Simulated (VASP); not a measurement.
# CsH (Pm-3m) in VASP: further runs

The runs below take CsH through single point, with PBE.

Program: VASP 6.6.1. These are calculated values, not measurements. Logs are shortened: lines on timing, memory, paths and dates and some standing lists are left out, and cuts for length are marked.

### 1 The crystal as given

The structure is cubic, space group Pm-3m (No. 221). Conventional cell: a = 3.818 Å, b = 3.818 Å, c = 3.818 Å, α = 90.00°, β = 90.00°, γ = 90.00°. Cs (site symmetry m-3m) has 8 H at 3.31 Å as nearest neighbours. H (site symmetry m-3m) is surrounded by 8 Cs at 3.31 Å.

The cell comes from a database or a generator and needn't be the stable form of this composition.

### 2 Single point, PBE

INCAR reads:

```
PREC = Accurate
ENCUT = 450
EDIFF = 0.001
ISMEAR = -1
SIGMA = 0.1
LREAL = False
LASPH = True
NELM = 100
ALGO = Normal
ISIF = 2
LWAVE = False
LCHARG = False
GGA = PE
ADDGRID = False
```

KPOINTS reads:

```
regular mesh
0
Gamma
  4 4 4
```

POSCAR reads:

```
CsH
1.0
    3.8184085400      0.0000000000      0.0000000000
    0.0000000000      3.8184085400      0.0000000000
    0.0000000000      0.0000000000      3.8184085400
Cs H
1 1
Direct
    0.0000000000      0.0000000000      0.0000000000
    0.5000000000      0.5000000000      0.5000000000
```

Potentials or basis: VASP PAW PBE potentials, release 64 (Cs_sv, H).

Command:

```console
> cat potpaw_PBE.64/Cs_sv/POTCAR potpaw_PBE.64/H/POTCAR > POTCAR
> mpirun -np 1 vasp_std > vasp.out
```

OUTCAR:

```text
PREC = Accurate
   ENCUT = 450
   EDIFF = 0.001
   ISMEAR = -1
   LREAL = False
   LASPH = True
   NELM = 100
   ISIF = 2
   GGA = PE

 Found     10 irreducible k-points:

 Following reciprocal coordinates:
            Coordinates               Weight
  0.000000  0.000000  0.000000      1.000000
  0.250000  0.000000  0.000000      6.000000
  0.500000  0.000000  0.000000      3.000000
  0.250000  0.250000  0.000000     12.000000
  0.500000  0.250000  0.000000     12.000000
  0.500000  0.500000  0.000000      3.000000
   k-points           NKPTS =     10   k-points in BZ     NKDIM =     10   number of bands    NBANDS=      9
   number of dos      NEDOS =    301   number of ions     NIONS =      2
   total plane-waves  NPLWV =  21952
   dimension x,y,z NGX =    28 NGY =   28 NGZ =   28
   dimension x,y,z NGXF=    56 NGYF=   56 NGZF=   56
   ions per type =               1   1
   NGX,Y,Z   is equivalent  to a cutoff of  12.19, 12.19, 12.19 a.u.
   NGXF,Y,Z  is equivalent  to a cutoff of  24.38, 24.38, 24.38 a.u.
 SYSTEM =  unknown system
   PREC   = accura    normal or accurate (medium, high low for compatibility)
   ISTART =      0    job   : 0-new  1-cont  2-samecut
   ICHARG =      2    charge: 1-file 2-atom 10-const
   ISPIN  =      1    spin polarized calculation?
   LNONCOLLINEAR =      F non collinear calculations
   LSORBIT =      F    spin-orbit coupling
   LASPH  =      T    aspherical Exc in radial PAW
   ENCUT  =  450.0 eV  33.07 Ry    5.75 a.u.   6.60  6.60  6.60*2*pi/ulx,y,z
   NELM   =    100;   NELMIN=  2; NELMDL= -5     # of ELM steps
   EDIFF  = 0.1E-02   stopping-criterion for ELM
   LREAL  =      F    real-space projection
   EDIFFG = 0.1E-01   stopping-criterion for IOM
   NSW    =      0    number of steps for IOM
   IBRION =     -1    ionic relax: 0-MD 1-quasi-New 2-CG
   NFREE  =      0    steps in history (QN), initial steepest desc. (CG)
   ISIF   =      2    stress and relaxation
   ISYM   =      2    0-nonsym 1-usesym 2-fastsym
   POTIM  = 0.5000    time-step for ionic-motion
   TEBEG  =    0.0;   TEEND  =   0.0 temperature during run
   PSTRESS=    0.0 pullay stress
   NELECT =      10.0000    total number of electrons
   NUPDOWN=      -1.0000    fix difference up-down
   EMIN   =  10.00;   EMAX   =-10.00  energy-range for DOS
   EFERMI =   0.00;   METHOD = LEGACY
   ISMEAR =    -1;   SIGMA  =   0.10  broadening in eV -4-tet -1-fermi 0-gaus
   EFERMI_NEDOS =   21; number of points for ismear=-14 and -15
   IALGO  =     38    algorithm
   IMIX   =      4    mixing-type and parameters
     AMIX     =   0.40;   BMIX     =  1.00
     AMIX_MAG =   1.60;   BMIX_MAG =  1.00
  volume/ion in A,a.u.               =      27.84       187.85
  Fermi-wavevector in a.u.,A,eV,Ry     =   0.923689  1.745519 11.608509  0.853201
  Thomas-Fermi vector in A             =   2.049353
   LORBIT       =      0    0 simple, 1 ext, 2 COOP (PROOUT), +10 PAW based schemes
   GGA     = PE    functional components
   LHFCALC =     F    Hartree Fock is set to
   AEXX    =    0.0000 exact exchange contribution
   IVDW    =     0    specifies the selected vdW correction
   LEPSILON=     F    determine dielectric tensor
   LRPA    =     F    only Hartree local field effects (RPA)
 non-spin polarized calculation
  energy-cutoff  :      450.00
  volume of cell :       55.67
 maximum number of plane-waves:      1228
 NGX is ok and might be reduce to    28
   NGX = 13   NGY = 13   NGZ = 13

 number of electron      10.0000000 magnetization

 Free energy of the ion-electron system (eV)
  ---------------------------------------------------
  ext. energy  EPLUGINS =         0.00000000
  ---------------------------------------------------
  free energy    TOTEN  =        -4.44272744 eV

  energy without entropy =       -4.44272703  energy(sigma->0) =       -4.44272723

 E-fermi :   1.9672     XC(G=0):  -7.9414

 val. band max:        0.7158719563   @ k =   0.5000   0.5000   0.5000
 cond. band min:       3.3418592255   @ k =   0.5000   0.0000   0.0000
 fundamental gap:      2.6259872692
 Fermi energy:         1.9672345592

 k-point     1 :       0.0000    0.0000    0.0000
  band No.  band energies     occupation
      1     -21.1341      2.00000
      2      -7.2124      2.00000
      3      -7.2124      2.00000
      4      -7.2124      2.00000
      5      -1.2682      2.00000
      6       4.0502      0.00000
      7       4.0502      0.00000
      8       7.8519      0.00000
      9      10.0906      0.00000

 k-point     2 :       0.2500    0.0000    0.0000
  band No.  band energies     occupation
      1     -21.0579      2.00000
      2      -8.0423      2.00000
      3      -7.1368      2.00000
      4      -7.1368      2.00000
      5      -0.4831      2.00000
      6       4.3924      0.00000
      7       4.4788      0.00000
      8       7.6577      0.00000
      9       7.8504      0.00000

 k-point     3 :       0.5000    0.0000    0.0000
  band No.  band energies     occupation
      1     -20.9790      2.00000
      2      -8.7166      2.00000
      3      -7.0586      2.00000
      4      -7.0586      2.00000
      5       0.4527      2.00000
      6       3.3419      0.00000
      7       4.8307      0.00000
      8       6.7871      0.00000
      9       6.7871      0.00000

 k-point     4 :       0.2500    0.2500    0.0000
  band No.  band energies     occupation
      1     -20.9834      2.00000
      2      -7.9725      2.00000
      3      -7.8646      2.00000
      4      -7.0645      2.00000
      5      -0.1673      2.00000
      6       4.3344      0.00000
      7       6.0014      0.00000
      8       6.5601      0.00000
      9       7.9291      0.00000

 k-point     5 :       0.5000    0.2500    0.0000
  band No.  band energies     occupation
      1     -20.9064      2.00000
      2      -8.5680      2.00000
      3      -7.7884      2.00000
      4      -6.9899      2.00000
      5      -0.0234      2.00000
      6       4.3077      0.00000
      7       6.2620      0.00000
      8       6.2825      0.00000
      9       7.1760      0.00000

 k-point     6 :       0.5000    0.5000    0.0000
  band No.  band energies     occupation
      1     -20.8316      2.00000
      2      -8.4066      2.00000
      3      -8.4066      2.00000
      4      -6.9190      2.00000
      5      -0.5359      2.00000
      6       5.1209      0.00000
      7       7.0020      0.00000
      8       7.5416      0.00000
      9       7.5417      0.00000

 [... further k-points ...]

------------------------ aborting loop because EDIFF is reached ----------------------------------------

  FORCE on cell =-STRESS in cart. coord.  units (eV):
  Direction    XX          YY          ZZ          XY          YZ          ZX
  --------------------------------------------------------------------------------------
  -------------------------------------------------------------------------------------
  Total        0.1344236      0.1344236      0.1344236      0.0000000      0.0000000      0.0000000
  in kB        3.8684668      3.8684668      3.8684668      0.0000000      0.0000000      0.0000000
  external PRESSURE =       3.8684668 kB  Pullay stress =       0.0000000 kB

 VOLUME and BASIS-vectors are now :
 -----------------------------------------------------------------------------
  energy-cutoff  :      450.00
  volume of cell :       55.67
      direct lattice vectors                 reciprocal lattice vectors
     3.818408540  0.000000000  0.000000000     0.261889211  0.000000000  0.000000000
     0.000000000  3.818408540  0.000000000     0.000000000  0.261889211  0.000000000
     0.000000000  0.000000000  3.818408540     0.000000000  0.000000000  0.261889211

 POSITION                                       TOTAL-FORCE (eV/Angst)
 -----------------------------------------------------------------------------------
      0.00000      0.00000      0.00000         0.000000      0.000000      0.000000
      1.90920      1.90920      1.90920         0.000000      0.000000      0.000000
 -----------------------------------------------------------------------------------
    total drift:                                0.000000      0.000000      0.000000

  FREE ENERGIE OF THE ION-ELECTRON SYSTEM (eV)
  ---------------------------------------------------
  free  energy   TOTEN  =        -4.4427274420 eV

  energy  without entropy=       -4.4427270258  energy(sigma->0) =       -4.44272723
```

OSZICAR:

```text
N       E                     dE             d eps       ncg     rms          rms(c)
DAV:   1     0.392282613414E+02    0.39228E+02   -0.40053E+03   180   0.824E+02
DAV:   2    -0.275760055907E+01   -0.41986E+02   -0.40223E+02   222   0.132E+02
DAV:   3    -0.518891295019E+01   -0.24313E+01   -0.24296E+01   215   0.360E+01
DAV:   4    -0.520200591074E+01   -0.13093E-01   -0.13092E-01   242   0.283E+00
DAV:   5    -0.520205113791E+01   -0.45227E-04   -0.45227E-04   232   0.133E-01    0.351E+00
DAV:   6    -0.456865371530E+01    0.63340E+00   -0.93895E-01   193   0.376E+00    0.143E+00
DAV:   7    -0.443371129857E+01    0.13494E+00   -0.85603E-01   204   0.339E+00    0.566E-01
DAV:   8    -0.444599404790E+01   -0.12283E-01   -0.47285E-02   186   0.106E+00    0.221E-01
DAV:   9    -0.444267798757E+01    0.33161E-02   -0.12394E-02   201   0.450E-01    0.439E-02
DAV:  10    -0.444272744202E+01   -0.49454E-04   -0.11581E-03   150   0.151E-01
   1 F= -.44427274E+01 E0= -.44427272E+01  d E =-.416265E-06
```

It took 4 s on 1 thread of Intel Xeon Platinum 8259CL at 2.50GHz (Skylake/Cascade Lake), shared host; peak memory 0.14 GiB.

These settings aren't checked as converged: the numbers below hold their error.

Results:

* Free energy: -4.4427 eV
* Pressure: 0.4 GPa
* Band gap on the k mesh: 2.63 eV, indirect (least direct gap 2.71 eV)

Caveat: spin-orbit coupling is left out, which moves the levels of the heavy elements.

### 3 Single point, PBE

INCAR, as its differences from that of step 2:

```diff
@@ -2,3 +2,3 @@
 ENCUT = 450
-EDIFF = 0.001
+EDIFF = 1E-4
 ISMEAR = -1
```

KPOINTS is that of step 2.

POSCAR is that of step 2.

Potentials or basis: VASP PAW PBE potentials, release 64 (Cs_sv, H).

Command:

```console
> cat potpaw_PBE.64/Cs_sv/POTCAR potpaw_PBE.64/H/POTCAR > POTCAR
> mpirun -np 1 vasp_std > vasp.out
```

Wall time 4.2 s (1 thread of Intel Xeon Platinum 8259CL at 2.50GHz (Skylake/Cascade Lake), shared host); peak memory 0.15 GiB.

These settings aren't checked as converged: the numbers below hold their error.

Results:

| Property | Result |
| --- | --- |
| Free energy | -4.4427 eV |
| Pressure | 0.4 GPa |
| Band gap on the k mesh | 2.63 eV, indirect (least direct gap 2.72 eV) |

Caveat: spin-orbit coupling is left out, which moves the levels of the heavy elements.

### 4 For comparison

An earlier run on the cell as given: functional PBE; potentials or basis VASP PAW PBE potentials, release 64 (Cs_sv, H); cutoff 520 eV; k mesh 7 × 7 × 7; occupations fermi-dirac, width 0.05 eV; no spin polarisation.

- Pressure: 0.4 GPa
- Band gap on the k mesh: 3.05 eV, indirect (least direct gap 3.17 eV)
